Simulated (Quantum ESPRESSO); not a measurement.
# MgSe (Fm-3m) in Quantum ESPRESSO: reference runs, part 2 of 2

Quantum ESPRESSO 7.5.

### Step 3. Single point, PBE (atoms moved at random, drawn with an rms of 0.05 Å)

pw.in reads:

```
&CONTROL
  calculation = 'scf'
  prefix = 'pwscf'
  outdir = './tmp'
  pseudo_dir = './pseudo'
  tprnfor = .true.
  tstress = .true.
  disk_io = 'nowf'
/
&SYSTEM
  ibrav = 0
  nat = 2
  ntyp = 2
  ecutwfc = 55
  ecutrho = 440
  nbnd = 9
  occupations = 'smearing'
  smearing = 'fd'
  degauss = 0.00367493
/
&ELECTRONS
  conv_thr = 4d-10
  electron_maxstep = 120
  mixing_beta = 0.5
/
ATOMIC_SPECIES
Se    78.9710 Se_pbe_v1.uspp.F.UPF
Mg    24.3050 Mg.pbe-n-kjpaw_psl.0.3.0.UPF
CELL_PARAMETERS angstrom
   0.0000000000    2.7255000000    2.7255000000
   2.7255000000    0.0000000000    2.7255000000
   2.7255000000    2.7255000000    0.0000000000
ATOMIC_POSITIONS crystal
Se     0.4869070000    0.5045460000    0.4975680000
Mg     0.0032170000   -0.0091710000   -0.0084890000
K_POINTS automatic
8 8 8 0 0 0
```

Potentials or basis: SSSP 1.3 efficiency PBE.

The run is started by

```console
> OMP_NUM_THREADS=1 pw.x -in pw.in > pw.out
```

pw.out:

```text
This program is part of the open-source Quantum ESPRESSO suite
     for quantum simulation of materials; please cite
         "P. Giannozzi et al., J. Phys.:Condens. Matter 21 395502 (2009);
         "P. Giannozzi et al., J. Phys.:Condens. Matter 29 465901 (2017);
         "P. Giannozzi et al., J. Chem. Phys. 152 154105 (2020);
     in publications or presentations arising from this work. More details at

     file Mg.pbe-n-kjpaw_psl.0.3.0.UPF: wavefunction(s)  3S renormalized

     G-vector sticks info
     --------------------
     sticks:   dense  smooth     PW     G-vecs:    dense   smooth      PW
     Sum        1615     805    253                42615    15065    2637

     Using Slab Decomposition

     bravais-lattice index     =            0
     lattice parameter (alat)  =       7.2838  a.u.
     unit-cell volume          =     273.2531 (a.u.)^3
     number of atoms/cell      =            2
     number of atomic types    =            2
     number of electrons       =         8.00
     number of Kohn-Sham states=            9
     kinetic-energy cutoff     =      55.0000  Ry
     charge density cutoff     =     440.0000  Ry
     scf convergence threshold =      4.0E-10
     mixing beta               =       0.5000
     number of iterations used =            8  plain     mixing
     Exchange-correlation= SLA  PW   PBX  PBC
                           (   1   4   3   4   0   0   0)

     celldm(1)=   7.283834  celldm(2)=   0.000000  celldm(3)=   0.000000
     celldm(4)=   0.000000  celldm(5)=   0.000000  celldm(6)=   0.000000

     crystal axes: (cart. coord. in units of alat)
               a(1) = (   0.000000   0.707107   0.707107 )
               a(2) = (   0.707107   0.000000   0.707107 )
               a(3) = (   0.707107   0.707107   0.000000 )

     reciprocal axes: (cart. coord. in units 2 pi/alat)
               b(1) = ( -0.707107  0.707107  0.707107 )
               b(2) = (  0.707107 -0.707107  0.707107 )
               b(3) = (  0.707107  0.707107 -0.707107 )

     PseudoPot. # 1 for Se read from file:
     Se_pbe_v1.uspp.F.UPF
     Pseudo is Ultrasoft + core correction, Zval =  6.0
     Generated by new atomic code, or converted to UPF format
     Using radial grid of  877 points,  6 beta functions with:
                l(1) =   0
                l(2) =   0
                l(3) =   1
                l(4) =   1
                l(5) =   2
                l(6) =   2
     Q(r) pseudized with  8 coefficients,  rinner =    1.300   1.300   1.300
                                                       1.300   1.300

     PseudoPot. # 2 for Mg read from file:
     Mg.pbe-n-kjpaw_psl.0.3.0.UPF
     Pseudo is Projector augmented-wave + core cor, Zval =  2.0
     Generated using "atomic" code by A. Dal Corso  v.5.0.99 svn rev. 10869
     Shape of augmentation charge: PSQ
     Using radial grid of 1129 points,  4 beta functions with:
                l(1) =   0
                l(2) =   0
                l(3) =   1
                l(4) =   1
     Q(r) pseudized with 0 coefficients

     atomic species   valence    mass     pseudopotential
     Se                6.00    78.97100     Se( 1.00)
     Mg                2.00    24.30500     Mg( 1.00)

     No symmetry found

   Cartesian axes

     site n.     atom                  positions (alat units)
         1        Se     tau(   1) = (   0.7086016   0.6961289   0.7010631  )
         2        Mg     tau(   2) = (  -0.0124875  -0.0037279  -0.0042101  )

     number of k points=   260  Fermi-Dirac smearing, width (Ry)=  0.0037

     Number of k-points >= 100: set verbosity='high' to print them.

     Dense  grid:    42615 G-vectors     FFT dimensions: (  50,  50,  50)

     Smooth grid:    15065 G-vectors     FFT dimensions: (  36,  36,  36)

     Initial potential from superposition of free atoms

     starting charge       7.9990, renormalised to       8.0000
     Starting wfcs are    8 randomized atomic wfcs +    1 random wfcs

     Self-consistent Calculation

     iteration #  1     ecut=    55.00 Ry     beta= 0.50
     Davidson diagonalization with overlap
     ethr =  1.00E-02,  avg # of iterations =  5.8

     Threshold (ethr) on eigenvalues was too large:
     Diagonalizing with lowered threshold

     Davidson diagonalization with overlap
     ethr =  8.17E-04,  avg # of iterations =  1.0

     total energy              =     -77.39060770 Ry
     estimated scf accuracy    <       0.06518459 Ry

     iteration #  2     ecut=    55.00 Ry     beta= 0.50
     Davidson diagonalization with overlap
     ethr =  8.15E-04,  avg # of iterations =  1.3

     total energy              =     -77.40036480 Ry
     estimated scf accuracy    <       0.00308848 Ry

     iteration #  3     ecut=    55.00 Ry     beta= 0.50
     Davidson diagonalization with overlap
     ethr =  3.86E-05,  avg # of iterations =  2.7

     total energy              =     -77.40063896 Ry
     estimated scf accuracy    <       0.00057909 Ry

     iteration #  4     ecut=    55.00 Ry     beta= 0.50
     Davidson diagonalization with overlap
     ethr =  7.24E-06,  avg # of iterations =  4.0

     total energy              =     -77.40082332 Ry
     estimated scf accuracy    <       0.00000409 Ry

     iteration #  5     ecut=    55.00 Ry     beta= 0.50
     Davidson diagonalization with overlap
     ethr =  5.11E-08,  avg # of iterations =  6.8

     total energy              =     -77.40085637 Ry
     estimated scf accuracy    <       0.00000031 Ry

     iteration #  6     ecut=    55.00 Ry     beta= 0.50
     Davidson diagonalization with overlap
     ethr =  3.89E-09,  avg # of iterations =  3.9

     total energy              =     -77.40085653 Ry
     estimated scf accuracy    <          8.6E-09 Ry

     iteration #  7     ecut=    55.00 Ry     beta= 0.50
     Davidson diagonalization with overlap
     ethr =  1.07E-10,  avg # of iterations =  4.9

     total energy              =     -77.40085655 Ry
     estimated scf accuracy    <          7.8E-10 Ry

     iteration #  8     ecut=    55.00 Ry     beta= 0.50
     Davidson diagonalization with overlap
     ethr =  9.78E-12,  avg # of iterations =  4.1

     End of self-consistent calculation

     Number of k-points >= 100: set verbosity='high' to print the bands.

     the Fermi energy is     6.1202 ev

!    total energy              =     -77.40085655 Ry
     estimated scf accuracy    <          8.8E-11 Ry
     smearing contrib. (-TS)   =      -0.00000000 Ry
     internal energy E=F+TS    =     -77.40085655 Ry

     The total energy is F=E-TS. E is the sum of the following terms:
     one-electron contribution =       3.27322494 Ry
     hartree contribution      =       2.40551970 Ry
     xc contribution           =     -31.46750625 Ry
     ewald contribution        =     -20.34024694 Ry
     one-center paw contrib.   =     -31.27184799 Ry

     convergence has been achieved in   8 iterations

     Forces acting on atoms (cartesian axes, Ry/au):

     atom    1 type  1   force =    -0.00518622    0.00263975    0.00066335
     atom    2 type  2   force =     0.00518622   -0.00263975   -0.00066335

     Total force =     0.008283     Total SCF correction =     0.000000

     Computing stress (Cartesian axis) and pressure

          total   stress  (Ry/bohr**3)                   (kbar)     P=       19.48
   0.00014371   0.00000121   0.00000030           21.14        0.18        0.04
   0.00000121   0.00012927  -0.00000016            0.18       19.02       -0.02
   0.00000030  -0.00000016   0.00012431            0.04       -0.02       18.29

=------------------------------------------------------------------------------=
   JOB DONE.
=------------------------------------------------------------------------------=
```

What came out:

| Item | Value |
| --- | --- |
| Free energy | -1053.0923 eV |
| Pressure | 1.9 GPa |
| Largest force | 0.151 eV/Å |
| Band gap on the k mesh | 1.80 eV, indirect (least direct gap 2.59 eV) |

Forces on the atoms (eV/Å):
```
Se  -0.133  0.068  0.017
Mg   0.133 -0.068 -0.017
```

Stress tensor (GPa, compression positive):
```
2.11 0.02 0.00
0.02 1.90 0.00
0.00 0.00 1.83
```

A k mesh can miss the band edges.
